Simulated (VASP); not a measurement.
# AlAs in VASP: one cell, several levels of theory

Aim: gap, levels, forces and stress of the known phase of AlAs with 2 atoms a cell, under +5.4 % strain along z alone at fixed geometry. Runs: PBE, r2SCAN. The results are then set beside those of the unnamed code for the same cell.

The runs shown are made with VASP 6.6.1. PAW datasets, plane waves. Computed at 0 K without zero-point motion; spin polarisation is off.

## 1. Starting point

The cell comes from an earlier relaxation with r2SCAN in another program, then strained, with the atoms relaxed again.

The symmetry is I-4m2 (No. 119, tetragonal); conventional cell a = 4.015 Å, c = 5.986 Å, 24.12 Å³ an atom. Around Al lie 4 As at 2.50 Å; around As lie 4 Al at 2.50 Å.

Structure file:

```cif
data_structure
_symmetry_space_group_name_H-M 'P 1'
_symmetry_Int_Tables_number 1
_cell_length_a 4.1251
_cell_length_b 4.1251
_cell_length_c 4.0148
_cell_angle_alpha 60.880
_cell_angle_beta 60.880
_cell_angle_gamma 58.240
_cell_volume 48.24
loop_
_atom_site_label
_atom_site_type_symbol
_atom_site_fract_x
_atom_site_fract_y
_atom_site_fract_z
_atom_site_occupancy
Al1 Al 0.00000 0.00000 0.00000 1
As1 As 0.25000 0.25000 0.25000 1
```

## 2. Single point with PBE

Input file INCAR:

```
ENCUT = 520.000000
SIGMA = 0.020000
EDIFF = 1.00e-07
GGA = PE
PREC = Accurate
IBRION = -1
ISIF = 2
ISMEAR = -1
NBANDS = 11
NELM = 120
NSW = 0
LASPH = .TRUE.
LCHARG = .TRUE.
LELF = .TRUE.
LWAVE = .FALSE.
LREAL = .FALSE.
```

Input file KPOINTS:

```
KPOINTS created by Atomic Simulation Environment
0
Gamma
8 8 8
0 0 0
```

Input file KPOINTS_OPT:

```
special points
7
Reciprocal
0.0000000000 0.0000000000 0.0000000000 1
-0.5000000000 -0.5000000000 0.0000000000 1
-0.3750000000 -0.3750000000 0.2500000000 1
-0.3750000000 0.0000000000 0.3750000000 1
0.0000000000 0.0000000000 0.5000000000 1
-0.5000000000 -0.2500000000 0.2500000000 1
0.0000000000 0.5000000000 0.5000000000 1
```

Input file POSCAR:

```
Al As
 1.0000000000000000
     0.0000000000000000    2.8389251754000000    2.9927949199000001
     2.8389251754000000    0.0000000000000000    2.9927949199000001
     2.8389251754000000    2.8389251754000000    0.0000000000000000
 Al  As
   1   1
Cartesian
  0.0000000000000000  0.0000000000000000  0.0000000000000000
  1.4194625877000000  1.4194625877000000  1.4963974599500003
```

Potentials: the recommended PBE PAW datasets, 8 valence electrons in the neutral cell.

Run with:

```bash
mpirun -np 1 vasp_std
```

Standard output, without the iteration lines:

```text
POSCAR found type information on POSCAR AlAs
 POSCAR found :  2 types and       2 ions
 LDA part: xc-table for (Slater+PW92), standard interpolation
 POSCAR, INCAR and KPOINTS ok, starting setup
 FFT: planning ... GRIDC
 FFT: planning ... GRID_SOFT
 FFT: planning ... GRID
 WAVECAR not read
 entering main loop
 Start KPOINTS_OPT (optional k-point list driver)
k-point batch [1-7\7]
```

OSZICAR:

```text
N       E                     dE             d eps       ncg     rms          rms(c)
DAV:   1     0.136007821635E+02    0.13601E+02   -0.28750E+03  1298   0.534E+02
DAV:   2    -0.850597852652E+01   -0.22107E+02   -0.21287E+02  1628   0.869E+01
DAV:   3    -0.956781454959E+01   -0.10618E+01   -0.10598E+01  1655   0.186E+01
DAV:   4    -0.957684437228E+01   -0.90298E-02   -0.90291E-02  1546   0.198E+00
DAV:   5    -0.957700909231E+01   -0.16472E-03   -0.16472E-03  1617   0.262E-01    0.305E+00
DAV:   6    -0.939323319146E+01    0.18378E+00   -0.35621E-01  1424   0.210E+00    0.175E+00
DAV:   7    -0.936514680897E+01    0.28086E-01   -0.15713E-01  1486   0.153E+00    0.667E-01
DAV:   8    -0.936576146165E+01   -0.61465E-03   -0.11243E-02  1451   0.484E-01    0.116E-01
DAV:   9    -0.936585307490E+01   -0.91613E-04   -0.45297E-04  1544   0.116E-01    0.654E-02
DAV:  10    -0.936600648171E+01   -0.15341E-03   -0.21494E-04  1434   0.769E-02    0.845E-03
DAV:  11    -0.936601016423E+01   -0.36825E-05   -0.23229E-05  1611   0.199E-02    0.518E-03
DAV:  12    -0.936601051932E+01   -0.35509E-06   -0.22047E-06  1478   0.748E-03    0.200E-03
DAV:  13    -0.936601071648E+01   -0.19716E-06   -0.15390E-07  1574   0.208E-03    0.121E-03
DAV:  14    -0.936601069239E+01    0.24091E-07   -0.24842E-08   800   0.751E-04
   1 F= -.93660107E+01 E0= -.93660107E+01  d E =-.862028E-12
       N       E                     dE             ncg
DAV:   1     0.658337639711E+03   -0.16299E+04      154
DAV:   2     0.511188857422E+03   -0.14715E+03      194
DAV:   3     0.505553484825E+03   -0.56354E+01      211
DAV:   4     0.505517071973E+03   -0.36413E-01      181
DAV:   5     0.505516320438E+03   -0.75153E-03      217
DAV:   6     0.505516303956E+03   -0.16482E-04      175
DAV:   7     0.505516303351E+03   -0.60553E-06      230
DAV:   8     0.505516303329E+03   -0.21599E-07      151
```

The lines after F= are the extra pass for the points of KPOINTS_OPT, at fixed density; their E is not a total energy.

Parts of OUTCAR:

```text
k-points           NKPTS =     59   k-points in BZ     NKDIM =     59   number of bands    NBANDS=     11

   NELECT =       8.0000    total number of electrons

   dimension x,y,z NGX =    32 NGY =   32 NGZ =   30
   dimension x,y,z NGXF=    64 NGYF=   64 NGZF=   60

  energy-cutoff  :      520.00
  volume of cell :       48.24
      direct lattice vectors                 reciprocal lattice vectors
     0.000000000  2.838925175  2.992794920    -0.176122993  0.176122993  0.167067913
     2.838925175  0.000000000  2.992794920     0.176122993 -0.176122993  0.167067913
     2.838925175  2.838925175  0.000000000     0.176122993  0.176122993 -0.167067913

 k-points in reciprocal lattice and weights: KPOINTS created by Atomic Simulation Env
   0.00000000  0.00000000  0.00000000       0.002
   0.12500000  0.00000000  0.00000000       0.016
   0.25000000  0.00000000  0.00000000       0.016
   0.37500000  0.00000000  0.00000000       0.016
   0.50000000  0.00000000  0.00000000       0.008
   0.12500000  0.12500000  0.00000000       0.004
   0.25000000  0.12500000  0.00000000       0.016
   0.37500000  0.12500000  0.00000000       0.016
[... 51 more k-points ...]

 E-fermi :   3.9189

 k-point     1 :       0.0000    0.0000    0.0000
  band No.  band energies     occupation
      1      -8.1467      2.00000
      2       3.2015      2.00000
      3       3.4753      2.00000
      4       3.4753      2.00000
      5       4.9366      0.00000
      6       7.5452      0.00000
      7       7.5452      0.00000
      8       7.6360      0.00000
      9      11.7608      0.00000
     10      11.9443      0.00000
     11      12.7407      0.00000

 k-point     2 :       0.1250    0.0000    0.0000
  band No.  band energies     occupation
      1      -8.0057      2.00000
      2       1.9481      2.00000
      3       3.1256      2.00000
      4       3.3459      2.00000
      5       5.7843      0.00000
      6       7.7306      0.00000
      7       7.8203      0.00000
      8       8.0111      0.00000
      9      11.3250      0.00000
     10      12.0620      0.00000
     11      12.6499      0.00000

 k-point     3 :       0.2500    0.0000    0.0000
  band No.  band energies     occupation
      1      -7.6167      2.00000
      2       0.1011      2.00000
      3       2.7754      2.00000
      4       3.0893      2.00000
      5       5.7069      0.00000
      6       8.0951      0.00000
      7       8.2553      0.00000
      8       9.4770      0.00000
      9      11.4623      0.00000
     10      11.7204      0.00000
     11      12.6787      0.00000

 k-point     4 :       0.3750    0.0000    0.0000
  band No.  band energies     occupation
      1      -7.1215      2.00000
      2      -1.3402      2.00000
      3       2.4964      2.00000
      4       2.8845      2.00000
      5       5.3731      0.00000
      6       7.9856      0.00000
      7       8.2870      0.00000
      8      10.8829      0.00000
      9      12.5076      0.00000
     10      12.6973      0.00000
     11      13.1748      0.00000

 k-point     5 :       0.5000    0.0000    0.0000
  band No.  band energies     occupation
      1      -6.8626      2.00000
      2      -1.9231      2.00000
      3       2.3943      2.00000
      4       2.8104      2.00000
      5       5.2420      0.00000
      6       7.8881      0.00000
      7       8.2115      0.00000
      8      11.0297      0.00000
      9      13.9146      0.00000
     10      14.4462      0.00000
     11      14.8866      0.00000

 k-point     6 :       0.1250    0.1250    0.0000
  band No.  band energies     occupation
      1      -7.9699      2.00000
      2       1.8164      2.00000
      3       3.0442      2.00000
      4       3.0442      2.00000
      5       6.3655      0.00000
      6       7.0722      0.00000
      7       8.2891      0.00000
      8       8.2891      0.00000
      9      10.2380      0.00000
     10      12.8771      0.00000
     11      12.9862      0.00000

 k-point     7 :       0.2500    0.1250    0.0000
  band No.  band energies     occupation
      1      -7.6713      2.00000
      2       0.5001      2.00000
      3       2.5658      2.00000
      4       2.7149      2.00000
      5       6.6331      0.00000
      6       7.3268      0.00000
      7       8.7848      0.00000
      8       8.9337      0.00000
      9      10.4435      0.00000
     10      12.8253      0.00000
     11      13.7907      0.00000

 k-point     8 :       0.3750    0.1250    0.0000
  band No.  band energies     occupation
      1      -7.2023      2.00000
      2      -0.9059      2.00000
      3       1.9856      2.00000
      4       2.5368      2.00000
      5       6.3650      0.00000
      6       7.6086      0.00000
      7       9.0690      0.00000
      8       9.6756      0.00000
      9      12.0954      0.00000
     10      13.4324      0.00000
     11      13.4940      0.00000

 k-point     9 :       0.5000    0.1250    0.0000
  band No.  band energies     occupation
      1      -6.8206      2.00000
      2      -1.7608      2.00000
      3       1.5788      2.00000
      4       2.5666      2.00000
      5       6.2150      0.00000
      6       7.5904      0.00000
      7       8.7987      0.00000
      8      11.1783      0.00000
      9      12.7849      0.00000
     10      14.3565      0.00000
     11      14.3840      0.00000

 k-point    10 :      -0.3750    0.1250    0.0000
  band No.  band energies     occupation
      1      -6.8893      2.00000
      2      -1.5917      2.00000
      3       1.4549      2.00000
      4       2.7847      2.00000
      5       6.2581      0.00000
      6       7.8269      0.00000
      7       8.5807      0.00000
      8      10.8811      0.00000
      9      12.3013      0.00000
     10      12.9278      0.00000
     11      14.8403      0.00000

 k-point    11 :      -0.2500    0.1250    0.0000
  band No.  band energies     occupation
      1      -7.3302      2.00000
      2      -0.4905      2.00000
      3       1.6578      2.00000
      4       3.1084      2.00000
      5       6.4792      0.00000
      6       8.0824      0.00000
      7       8.3754      0.00000
      8       9.4524      0.00000
      9      11.0298      0.00000
     10      12.9116      0.00000
     11      14.0330      0.00000

[... the tables of k-points 12 to 59 left out ...]

  Total       -0.1532080     -0.1532080     -1.1244436      0.0000000      0.0000000      0.0000000
  in kB       -5.0883518     -5.0883518    -37.3450811      0.0000000      0.0000000      0.0000000
  external PRESSURE =     -15.8405949 kB  Pullay stress =       0.0000000 kB

 POSITION                                       TOTAL-FORCE (eV/Angst)
 -----------------------------------------------------------------------------------
      0.00000      0.00000      0.00000         0.000000      0.000000      0.000000
      1.41946      1.41946      1.49640        -0.000000     -0.000000     -0.000000
 -----------------------------------------------------------------------------------
    total drift:                                0.000001      0.000001     -0.000000

  FREE ENERGIE OF THE ION-ELECTRON SYSTEM (eV)
  ---------------------------------------------------
  free  energy   TOTEN  =        -9.3660106924 eV

  energy  without entropy=       -9.3660106924  energy(sigma->0) =       -9.36601069
```

Hardware: 1 MPI rank of Intel Xeon Platinum 8488C, shared host.

The levels at the points of KPOINTS_OPT are read from vasprun.xml.

Levels at the named points, in eV from the top of band v (v: the last filled band by count, c: the next):

```tsv
point	v−1	v	c	c+1
Γ	0.00	0.00	1.46	4.07
X	-1.90	-1.90	1.62	2.51
U	-3.25	-1.55	2.42	5.14
K	-3.26	-1.89	2.06	4.54
L	-1.08	-0.66	1.77	4.41
W	-3.03	-2.71	4.34	5.32
```

The PBE gap is 1.37 eV and indirect (Γ to (0.00, 0.50, 0.50)), with 1.46 eV as the least direct one. The pressure is -1.58 GPa; the forces vanish within 0.01 eV/Å.

Axes a, b and c in the maps are those of this run's conventional cell (a, b, c = 4.015, 4.015, 5.986 Å).

Density in a lattice plane of the grid's cell (edges 4.01 and 5.99 Å, at 0.000 of the third edge), which holds Al and As.

Values in e/Å³, 12 rows by 8 columns:
```
 0.10  0.13  0.11  0.06  0.05  0.06  0.11  0.13
 0.17  0.14  0.07  0.03  0.02  0.03  0.07  0.14
 0.10  0.08  0.04  0.02  0.02  0.02  0.04  0.08
 0.05  0.04  0.03  0.02  0.02  0.02  0.03  0.04
 0.02  0.02  0.03  0.04  0.05  0.04  0.03  0.02
 0.02  0.02  0.05  0.11  0.14  0.11  0.05  0.02
 0.02  0.04  0.13  0.31  0.43  0.31  0.13  0.04
 0.05  0.09  0.29  0.55  0.40  0.55  0.29  0.09
 0.10  0.17  0.45  0.42 -0.29  0.42  0.45  0.17
 0.17  0.26  0.49  0.64  0.40  0.64  0.49  0.26
 0.10  0.23  0.36  0.42  0.43  0.42  0.36  0.23
-0.01  0.11  0.20  0.16  0.14  0.16  0.20  0.11
```
Columns run along the first of these edges and rows up along the second, over one cell in 8 and 12 even steps from the bottom left corner. Atoms in the plane (fractional): Al at (0.00, 0.00), As at (0.50, 0.25).

ELF in the same plane.

Ten even steps from ' ' (0.00) to '@' (0.92):
```
    ..::====----::----====::..  
::::::::::::....  ....::::::::::
====----::..          ..::----==
==----::..              ..::----
::::::..                  ..::::
....                          ..
                                
                                
          ....::::::....        
        ..::==++++++==::..      
      ..--++**######**++--..    
    ..--++##%%%%%%%%%%##++--..  
  ..::++##%%%%%%##%%%%%%##++::..
..::==**%%%%##**++**##%%%%**==::
::--**%%%%%%##++--++##%%%%%%**--
==++##@@@@@@%%**++**%%@@@@@@##++
==**%%@@@@@@@@%%%%%%@@@@@@@@%%**
..==%%@@@@@@@@%%%%%%@@@@@@@@%%==
  ::**@@@@@@%%%%##%%%%@@@@@@**::
    ::++####****++****####++::  
```
Columns run along the first of these edges and rows up along the second, over one cell in 16 and 20 even steps from the bottom left corner. Atoms in the plane (fractional): Al at (0.00, 0.00), As at (0.50, 0.25).

Both are smooth fields of the valence electrons: close to the nuclei they are not physical.

Outside the cores ELF peaks at 0.92 on the Al–As line, 1.1 Å from Al.

(Part 1 of 2 ends here.)

Wall time of the runs with 2 atoms in the input: PBE single point, 34 s; r2SCAN single point, 96 s. They ran on one MPI rank of Intel Xeon Platinum 8488C. This isn't a like-for-like benchmark. The machines were shared with other jobs, which can slow a run.
